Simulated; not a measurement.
The cell comes from COD entry 1539567, which wasn't checked; take it as a given geometry.

An input for ThIn₃ and the output that it gave: DFT, PBE, all-electron LAPW, scalar-relativistic.

```yaml
crystal:
  lattice:
    - [4.96, 0.0, 0.0]
    - [0.0, 4.96, 0.0]
    - [0.0, 0.0, 4.96]
  atoms:
    - { symbol: Th, position: [0.0, 0.0, 0.0] }
    - { symbol: In, position: [0.0, 0.5, 0.5] }
    - { symbol: In, position: [0.5, 0.0, 0.5] }
    - { symbol: In, position: [0.5, 0.5, 0.0] }
kpoints:
  mp_grid: { grid: [7, 7, 7] }
  band_path:
    path:
      - [0.0, 0.0, 0.0]
      - [0.0, 0.5, 0.0]
      - [0.5, 0.5, 0.0]
      - [0.0, 0.0, 0.0]
      - [0.5, 0.5, 0.5]
      - [0.0, 0.5, 0.0]
      - [0.5, 0.5, 0.5]
      - [0.5, 0.5, 0.0]
    npoints: 8
scf:
  occupations: { method: fermi_dirac, width: 0.03 }
hamiltonian:
  xc: pbe
  pseudopotentials: { kind: all_electron, lapw: { basis_error: 0.0005 } }
output:
  forces: true
  stress: true
  eigenvalues: true
  populations: true
  dos: { projected: true, de: 0.2, e_range: [-14, 8] }
```

Output:

```
Th: projections on atomic orbitals take those of the free atom 1s2 2s2 2p6 3s2 3p6 3d10 4s2 4p6 4d10 4f14 5s2 5p6 5d10 5f0 6s2 6p6 6d2 7s2, of charge +0.00 (hamiltonian.pseudopotentials.projection_atoms)
In: projections on atomic orbitals take those of the free atom 1s2 2s2 2p6 3s2 3p6 3d10 4s2 4p6 4d10 5s2 5p1, of charge +0.00 (hamiltonian.pseudopotentials.projection_atoms)
LAPW: plane waves up to 6.471 Å⁻¹, error target 5.0e-4 eV per atom; small_component_spin mean_spin; In in spheres of 1.754 Å, 21 of its electrons in bands, Dirac shells []; Th in spheres of 1.754 Å, 28 of its electrons in bands, Dirac shells []
Engine: dft
Pseudopotentials: kind: all_electron
Pseudopotential: Th, LAPW, valence charge 28, Koelling and Harmon's equation, gaussian nucleus
Pseudopotential: In, LAPW, valence charge 21, Koelling and Harmon's equation, gaussian nucleus
Functional definition: PBE
  parameter kappa = 0.804
  parameter beta = 0.06672455060314922
  exchange = pbe_x(kappa = kappa, mu = beta*pi^2/3)
  correlation = pbe_c(beta = beta)
Crystal: 4 atoms, lattice volume = 122.024 Å³
Basis set: ecut = 159.55893002824845 eV, 587 PW (Γ), exchange–correlation at level 2
Bands: 55, of which v1, the nominal top of the filled ones, is band 46 counted from 1 (45 counted from 0)
Symmetry: 48 space group operations
Space group: Pm-3m (ITA 221), of the structure as read, at distance tolerance 5.0e-5 Å
k-points: 20 of 343
Non-local potential: Th, projectors of the file, none
Non-local potential: In, projectors of the file, none
Initial density: superposition of atomic densities (chi_scale 0.1, normalization cell, long waves kept (reshape's long-wave potential 0.00 eV rms))
Initial wavefunctions: plane waves of lowest kinetic energy (no species holds an atomic orbital)
Functional: x = pbe(κ = 0.804, μ = 0.2195149727645171), c = pbe(β = 0.06672455060314922)
iter 1 solved again at ethr=2.97e-4 eV; its pass at ethr=1.00e-1 eV (dr2=2.71e-1 eV) is discarded
SCF iter   1: F=—  HF=-1199442.009646 eV  |F-HF|=—  |Δ(HF+E_count)|=         —  Δρ=8.71e-3  dr2=2.71e-1  ethr=2.97e-4  ⟨swp⟩=2.6  Hψ=7041  notcnv=0
preconditioner: auto → Resta (q_TF=auto, 2.598 Å⁻¹)  ε∞=4.5  [insulator: Δε(μ)=0.151 eV  Ē_g=12.596 eV  σ=0.030 eV  W_gap=0.74  n_scr=32 (ndim 8)  ℏωp=23.5 eV  f_vac=0.000  D(μ)=2.59/eV (n_scr^D=18)  ε∞_Penn≈4.5]
SCF iter   2: F=—  HF=-1199441.870553 eV  |F-HF|=—  |Δ(HF+E_count)|=   1.39e-1  Δρ=7.41e-3  dr2=1.59e-1  ethr=2.97e-4  ⟨swp⟩=2.9  Hψ=3718  notcnv=0
SCF iter   3: F=—  HF=-1199441.821679 eV  |F-HF|=—  |Δ(HF+E_count)|=   4.89e-2  Δρ=4.53e-3  dr2=5.18e-2  ethr=1.74e-4  ⟨swp⟩=2.0  Hψ=3680  notcnv=0
SCF iter   4: F=—  HF=-1199441.818134 eV  |F-HF|=—  |Δ(HF+E_count)|=         —  Δρ=1.58e-3  dr2=7.93e-3  ethr=5.69e-5  ⟨swp⟩=2.0  Hψ=3503  notcnv=0
the basis was enlarged: its passes take 310.9 KiB over the memory plan, 1 of 1 planned eigensolver slots
iter 5 solved again at ethr=7.40e-7 eV; its pass at ethr=8.71e-6 eV (dr2=6.74e-4 eV) is discarded
SCF iter   5: F=—  HF=-1199441.818147 eV  |F-HF|=—  |Δ(HF+E_count)|=   1.32e-5  Δρ=4.53e-4  dr2=6.73e-4  ethr=7.40e-7  ⟨swp⟩=2.0  Hψ=5752  notcnv=0
SCF iter   6: F=—  HF=-1199441.817580 eV  |F-HF|=—  |Δ(HF+E_count)|=   5.67e-4  Δρ=1.50e-4  dr2=4.36e-5  ethr=7.40e-7  ⟨swp⟩=2.0  Hψ=3498  notcnv=0
SCF iter   7: F=—  HF=-1199441.817543 eV  |F-HF|=—  |Δ(HF+E_count)|=   3.72e-5  Δρ=7.68e-5  dr2=7.41e-6  ethr=4.79e-8  ⟨swp⟩=2.2  Hψ=3502  notcnv=0
SCF iter   8: F=—  HF=-1199441.817546 eV  |F-HF|=—  |Δ(HF+E_count)|=   3.13e-6  Δρ=2.72e-5  dr2=1.34e-6  ethr=8.15e-9  ⟨swp⟩=2.9  Hψ=3528  notcnv=0
SCF iter   9: F=—  HF=-1199441.817547 eV  |F-HF|=—  |Δ(HF+E_count)|=   7.71e-7  Δρ=9.19e-6  dr2=4.07e-7  ethr=1.47e-9  ⟨swp⟩=3.0  Hψ=3551  notcnv=0
SCF iter  10: F=-1199441.817547 eV  HF=-1199441.817547 eV  |F-HF|=1.16e-9  |Δ(HF+E_count)|=   1.30e-7  Δρ=1.28e-6  dr2=3.20e-9  ethr=4.47e-10  ⟨swp⟩=2.2  Hψ=3502  notcnv=0
SCF 1 converged in 10 iterations: F = -1199441.817547 eV  dr2 = 3.20e-9
NSCF: frozen V_eff on 57 k-points
SCF converged after 10 iterations
Free energy (F): -1199441.817547 eV
Harris-Foulkes:  -1199441.817547 eV  (|F-HF|=1.16e-9)
Internal energy: -1199441.811710 eV  (E = F + TS)
E sigma→0 (E₀):  -1199441.814628 eV
Entropy (-TS):   -0.005837 eV (-1.459 meV/atom)
Fermi energy:    14.017858 eV
--- Per-component energies (eV) ---
  E_band       = -3360.161144
  E_kinetic    = 1362833.125202
  E_xc         = -25493.823300
  E_electrostatic = -2536781.113611  (all electrons and nuclei)
  E_smearing   = -0.005837  (= −TS)
  E_closure    = 0.000000  (closes the sum)
  E_atoms      = -1199425.861128  (free atoms, spherical and without spin; not in F)
  Σ components = -1199441.817547   (vs F -1199441.817547, Δ=0.00e0)
  Basis errors (estimates in eV, not in F): energy 1.2e-4 per atom: plane waves 9.6e-5 (4.8e-5 summed), levels above the bands 3.9e-35, relativity 1.3e-8, radial functions 2.1e-5, core shells 6.8e-7; eigenvalues (radial functions only) 6.6e-7; not estimated: angular momenta, meshes, grids; target (lapw.basis_error) 5.0e-4; muffin-tin radii In 1.754 Å, Th 1.754 Å
--- Forces (eV/Å), atoms counted from 1 ---
  atom   1  Th     0.00000000    -0.00000000     0.00000000
  atom   2  In     0.00000000     0.00000000     0.00000000
  atom   3  In    -0.00000000    -0.00000000     0.00000000
  atom   4  In     0.00000000     0.00000000     0.00000000
  max |Σ_I F_I| component: 1.77e-30 eV/Å
--- Stress (GPa, compression-positive) ---
       -6.269727       0.000000       0.000000
        0.000000      -6.269727       0.000000
        0.000000       0.000000      -6.269727
  P = ⅓ Tr σ = -6.2697 GPa (-62.697 kbar)
--- Band table (eV; the first three rows and the last of 20) ---
  k-point 0: bands = ["-170.4952", "-170.4952", "-170.4952", "-101.2414", "-101.2413", "-101.2413", "-71.0766", "-71.0766", "-71.0642", "-71.0642", "-71.0642", "-59.7461", "-59.7461", "-59.7461", "-59.7037", "-59.7037", "-59.7037", "-59.7035", "-59.7035", "-59.7035", "-26.3802", "-4.1747", "-4.1747", "-4.1747", "-0.4547", "-0.4547", "-0.4547", "-0.4537", "-0.3311", "-0.3311", "-0.2756", "-0.2756", "-0.2756", "-0.2316", "-0.2316", "-0.1183", "-0.1183", "-0.1183", "-0.1173", "5.8432", "10.7222", "10.7222", "12.8866", "12.8866", "12.8866", "14.7503", "14.7503", "14.7503", "15.4255", "15.5159", "15.5159", "15.5159", "15.8518", "15.8518", "15.8518"]
  k-point 1: bands = ["-170.4952", "-170.4952", "-170.4952", "-101.2414", "-101.2413", "-101.2413", "-71.0766", "-71.0766", "-71.0642", "-71.0642", "-71.0642", "-59.7461", "-59.7461", "-59.7461", "-59.7037", "-59.7037", "-59.7037", "-59.7035", "-59.7035", "-59.7035", "-26.3801", "-4.1922", "-4.1768", "-4.1768", "-0.4514", "-0.4408", "-0.4383", "-0.4383", "-0.3267", "-0.3210", "-0.2788", "-0.2696", "-0.2696", "-0.2388", "-0.2314", "-0.1351", "-0.1351", "-0.1252", "-0.1182", "6.0020", "10.2346", "10.8227", "12.8329", "12.8329", "13.1071", "14.3987", "14.5943", "14.5943", "15.4127", "15.5160", "15.5160", "15.5368", "15.7731", "16.0498", "16.0498"]
  k-point 2: bands = ["-170.4952", "-170.4952", "-170.4952", "-101.2414", "-101.2413", "-101.2413", "-71.0766", "-71.0766", "-71.0642", "-71.0642", "-71.0642", "-59.7461", "-59.7461", "-59.7461", "-59.7037", "-59.7037", "-59.7037", "-59.7036", "-59.7036", "-59.7035", "-26.3797", "-4.2309", "-4.1815", "-4.1815", "-0.4435", "-0.4070", "-0.3927", "-0.3927", "-0.3169", "-0.2941", "-0.2866", "-0.2605", "-0.2566", "-0.2566", "-0.2313", "-0.1812", "-0.1812", "-0.1468", "-0.1182", "6.4625", "9.2186", "11.1141", "12.6748", "12.6748", "13.5798", "13.7090", "14.4850", "14.4850", "15.3941", "15.5206", "15.5206", "15.5742", "15.6572", "16.0508", "16.3554"]
  k-point 19: bands = ["-170.4952", "-170.4952", "-170.4952", "-101.2413", "-101.2413", "-101.2413", "-71.0766", "-71.0766", "-71.0642", "-71.0642", "-71.0642", "-59.7478", "-59.7452", "-59.7452", "-59.7045", "-59.7045", "-59.7045", "-59.7028", "-59.7028", "-59.7028", "-26.3781", "-4.2288", "-4.2248", "-4.2248", "-0.3836", "-0.3758", "-0.3717", "-0.3717", "-0.3402", "-0.3402", "-0.3299", "-0.2685", "-0.2599", "-0.2599", "-0.2451", "-0.2451", "-0.1386", "-0.1386", "-0.1279", "8.7857", "9.1446", "9.1446", "11.4585", "12.2949", "12.5800", "12.5800", "15.2842", "15.2947", "15.2947", "15.4133", "15.4133", "15.4162", "15.6691", "15.9389", "16.6098"]
--- Löwdin populations: 4 sites ---
  site symbol       q [e]
     0     Th     89.6135
     1     In     49.1163
     2     In     49.1163
     3     In     49.1163
  spilling = 0.000159 (of n_electrons = 237.000000)
```

Cost: the run behind this (4 atoms in its input) took 24 s (wall time) on one thread (processor not recorded). The program was a development build.
